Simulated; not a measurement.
Cs3Sb (Fm-3m) from a database of computed structures at its r2SCAN geometry, run in a plane-wave code at 4 levels of theory. (Simulation; no magnetic order is allowed.)

The LDA input:
```yaml
crystal:
  lattice:
    - [0.0, 4.6072603435, 4.6072603435]
    - [4.6072603435, 0.0, 4.6072603435]
    - [4.6072603435, 4.6072603435, 0.0]
  atoms:
    - { symbol: Cs, position: [0.75, 0.75, 0.75] }
    - { symbol: Cs, position: [0.25, 0.25, 0.25] }
    - { symbol: Cs, position: [0.5, 0.5, 0.5] }
    - { symbol: Sb, position: [0.0, 0.0, 0.0] }
kpoints:
  mp_grid: { grid: [6, 6, 6] }
  band_path:
    path:
      - [0.0, 0.0, 0.0]
      - [0.5, 0.0, 0.5]
      - [0.625, 0.25, 0.625]
      - [0.375, 0.375, 0.75]
      - [0.5, 0.5, 0.5]
      - [0.5, 0.25, 0.75]
      - [0.0, 0.5, 0.5]
    npoints: 1
hamiltonian:
  xc: lda
scf:
  occupations: { method: fixed }
  n_extra_bands: 5
output:
  forces: true
  stress: true
  eigenvalues: true
```

Main results, then, where recorded, the levels near the gap in eV from the Fermi energy (columns number the bands from 0), one row a point of the path (Γ, X, U, K, L, W, X):
```
Crystal: 4 atoms, lattice volume = 195.595 Å³
Symmetry: 48 space group operations
Space group: Fm-3m (ITA 225)
```
```
Basis set: ecut = 420 eV, 3839 PW (Γ)
Bands: 26, of which v1, the nominal top of the filled ones, is band 21 counted from 1 (20 counted from 0)
k-points: 16 of 216
Free energy (F): -22852.195932 eV
Fermi energy:    5.805079 eV
--- Stress (GPa, compression-positive) ---
       -1.433490       0.000000       0.000000
        0.000000      -1.433490       0.000000
        0.000000       0.000000      -1.433490
  P = ⅓ Tr σ = -1.4335 GPa (-14.335 kbar)
```
```tsv
band_16	band_17	band_18	band_19	band_20	band_21	band_22	band_23
-9.113	-7.354	-0.400	-0.400	-0.400	0.509	1.103	1.103
-9.163	-7.095	-0.849	0.000	0.000	1.045	1.346	2.453
-9.158	-7.094	-0.677	-0.345	-0.205	1.484	1.621	2.390
-9.158	-7.094	-0.677	-0.345	-0.205	1.484	1.621	2.390
-9.158	-7.116	-0.829	-0.465	-0.465	2.199	2.522	2.522
-9.181	-7.088	-0.536	-0.536	-0.185	1.530	2.030	2.030
-9.163	-7.095	-0.849	0.000	0.000	1.045	1.346	2.453
```

The LDA gap is indirect, 0.51 eV (X to Γ), below the direct gap of 0.91 eV at Γ.

PBE+SOC. Against the first input these blocks differ (the band path and keys that only write files left aside):
```yaml
hamiltonian:
  xc: pbe
scf:
  occupations: { method: fermi_dirac, width: 0.02 }
  n_extra_bands: 10
magnetization:
  noncollinear: true
  spin_orbit: true
```

```
Basis set: ecut = 420 eV, 3839 PW (Γ)
Bands: 52, of which v1, the nominal top of the filled ones, is band 42 counted from 1 (41 counted from 0)
k-points: 16 of 216
Free energy (F): -23513.325096 eV
Fermi energy:    6.545556 eV
--- Stress (GPa, compression-positive) ---
        0.427026       0.000000       0.000000
        0.000000       0.427026       0.000000
        0.000000       0.000000       0.427026
  P = ⅓ Tr σ = 0.4270 GPa (4.270 kbar)
```
```tsv
band_32	band_33	band_34	band_35	band_36	band_37	band_38	band_39	band_40	band_41	band_42	band_43	band_44	band_45	band_46	band_47
-9.108	-9.108	-7.655	-7.655	-1.142	-1.142	-0.695	-0.695	-0.695	-0.695	0.313	0.313	0.736	0.736	0.736	0.736
-9.187	-9.187	-7.391	-7.391	-1.294	-1.294	-0.538	-0.538	-0.335	-0.335	0.746	0.746	1.047	1.047	2.112	2.112
-9.191	-9.191	-7.390	-7.390	-1.158	-1.158	-0.776	-0.776	-0.586	-0.586	1.186	1.186	1.299	1.299	2.054	2.054
-9.191	-9.191	-7.390	-7.390	-1.158	-1.158	-0.776	-0.776	-0.586	-0.586	1.186	1.186	1.299	1.299	2.054	2.054
-9.155	-9.155	-7.412	-7.412	-1.279	-1.279	-0.998	-0.998	-0.769	-0.769	1.904	1.904	2.153	2.153	2.222	2.222
-9.200	-9.200	-7.385	-7.385	-1.101	-1.101	-0.856	-0.856	-0.587	-0.587	1.239	1.239	1.669	1.669	1.724	1.724
-9.187	-9.187	-7.391	-7.391	-1.294	-1.294	-0.538	-0.538	-0.335	-0.335	0.746	0.746	1.047	1.047	2.112	2.112
```

With PBE+SOC the valence top lies at X and the conduction bottom at Γ, 0.65 eV higher; the smallest vertical gap, at Γ, is 1.01 eV. At this geometry PBE+SOC finds +0.43 GPa, compression counted positive: its own equilibrium volume is larger.

r2SCAN. Against the first input these blocks differ (the band path and keys that only write files left aside):
```yaml
hamiltonian:
  xc: r2scan
```

```
Basis set: ecut = 500 eV, 4957 PW (Γ)
Bands: 26, of which v1, the nominal top of the filled ones, is band 21 counted from 1 (20 counted from 0)
k-points: 16 of 216
Free energy (F): -23558.998253 eV
Fermi energy:    6.024290 eV
--- Stress (GPa, compression-positive) ---
        0.019746       0.000000       0.000000
        0.000000       0.019746       0.000000
        0.000000       0.000000       0.019746
  P = ⅓ Tr σ = 0.0197 GPa (0.197 kbar)
```
```tsv
band_16	band_17	band_18	band_19	band_20	band_21	band_22	band_23
-9.625	-7.409	-0.398	-0.398	-0.398	1.282	1.422	1.422
-9.664	-7.155	-0.766	0.000	0.000	1.512	1.854	2.865
-9.663	-7.154	-0.604	-0.284	-0.201	1.990	2.058	2.799
-9.663	-7.154	-0.604	-0.284	-0.201	1.990	2.058	2.799
-9.674	-7.176	-0.706	-0.458	-0.458	2.707	2.933	2.933
-9.682	-7.150	-0.465	-0.465	-0.180	2.064	2.439	2.439
-9.664	-7.155	-0.766	0.000	0.000	1.512	1.854	2.865
```

The r2SCAN gap is indirect, 1.28 eV (X to Γ), below the direct gap of 1.51 eV at X. The mean stress is close to zero (0.02 GPa).

Q: In the first input these blocks are replaced (the band path and keys that only write files left aside):
```yaml
kpoints:
  mp_grid: { grid: [4, 4, 4] }
hamiltonian:
  xc: pbe0
```
What comes out?

A:
```
Basis set: ecut = 420 eV, 3839 PW (Γ)
Bands: 26, of which v1, the nominal top of the filled ones, is band 21 counted from 1 (20 counted from 0)
k-points: 8 of 64
hybrid outer 1: dexx = +1.601e-2 eV, tail = 3.36e-5 eV
hybrid outer 2: dexx = +1.377e-6 eV, tail = 2.36e-8 eV, Δε = 2.81e-3 eV
Free energy (F): -23513.632833 eV
Fermi energy:    5.454312 eV
--- Stress (GPa, compression-positive) ---
        0.126406       0.000000       0.000000
        0.000000       0.126406       0.000000
        0.000000       0.000000       0.126406
  P = ⅓ Tr σ = 0.1264 GPa (1.264 kbar)
```
```tsv
band_16	band_17	band_18	band_19	band_20	band_21	band_22	band_23
-10.047	-7.980	-0.419	-0.419	-0.419	1.909	2.369	2.369
-10.090	-7.668	-0.892	0.000	0.000	2.393	2.714	3.911
-10.087	-7.667	-0.701	-0.329	-0.217	2.863	2.978	3.861
-10.087	-7.667	-0.701	-0.329	-0.217	2.863	2.978	3.861
-10.096	-7.692	-0.841	-0.499	-0.499	3.711	4.004	4.004
-10.109	-7.661	-0.533	-0.533	-0.202	2.912	3.423	3.423
-10.090	-7.668	-0.892	0.000	0.000	2.393	2.714	3.911
```
With PBE0 the valence top lies at X and the conduction bottom at Γ, 1.91 eV higher; the smallest vertical gap, at Γ, is 2.33 eV. The mean stress, +0.1 GPa, is small, and the program warns that its thresholds are loose for a hybrid's stress.

The hybrids run on coarser meshes, which limits their stresses and small splittings of levels.

Totals of different functionals, or with and without spin-orbit coupling, can't be compared.

Only the levels marked +SOC include spin-orbit coupling.

The meshes of the hybrids are coarse, so their gaps aren't converged to the digits shown.

Run times: 7 timed runs behind this (inputs of 4 atoms) took 2.6 s to 2.4 min of wall time each (median 5.6 s), on 2 threads of Intel Xeon Platinum 8488C (Sapphire Rapids). Among them: LDA single point, 2.6 s; PBE band structure, 4.6 s; PBE relaxation, 5 s; r2SCAN single point, 5.6 s; r2SCAN relaxation, 13 s; PBE0 single point, 2.4 min. Launch command: `dft run input.yaml --threads 2 --pin off --max-ram 2211MiB --backend cpu --events-out ev --progress --plain --runs-dir out`. Each time covers all that its run computed. The hosts were shared, so the times are rough. The program was a development build.
